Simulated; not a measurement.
**Ti5Al2C3: how the energy converges with the cutoff**

Ti5Al2C3, P1, a = 16.395 Å, b = 16.420 Å, c = 16.409 Å, α, β, γ = 10.7°, 10.9°, 10.6°. The program: PBE, PAW, cutoff varied, Γ-centred 10×10×10 mesh on 10 atoms, Gaussian smearing 0.10 eV; no spin polarisation. Single points at one geometry with displaced atoms, the cutoff alone changed; ΔE is the energy at zero smearing over the run at 600 eV. The runs up to 350 eV lie under the cutoff recommended for these PAW datasets.

| cutoff (eV) | ΔE (meV/atom) |
| --- | --- |
| 200 | 3054.86 |
| 250 | 693.07 |
| 300 | 118.15 |
| 350 | 16.05 |
| 420 | ? |

**Question.** Assume ΔE falls exponentially with the cutoff, fit y = ln ΔE against x, the cutoff in eV, to the other rows, and predict the missing value.

**Answer.** y = 8.024, 6.541, 4.772, 2.776. Means x = 275.0, y = 5.5282; Σ(Δx)² = 12500, ΣΔxΔy = -437.8; the slope is their ratio. y = 15.16 − 0.03503 x, a factor of ten per 66 eV. At 420 eV this gives ΔE = 1.56 meV/atom. The run gave 1.73, a ratio of 0.90. Between neighbouring rows the decay runs from a factor of ten per 58 eV to one per 78 eV, so one exponential is only a rough guide.

10 further runs of this set didn't finish or converge.

Cost: 6 runs of about 45 core-minutes in all, on Arm Neoverse N1 (shared hosts).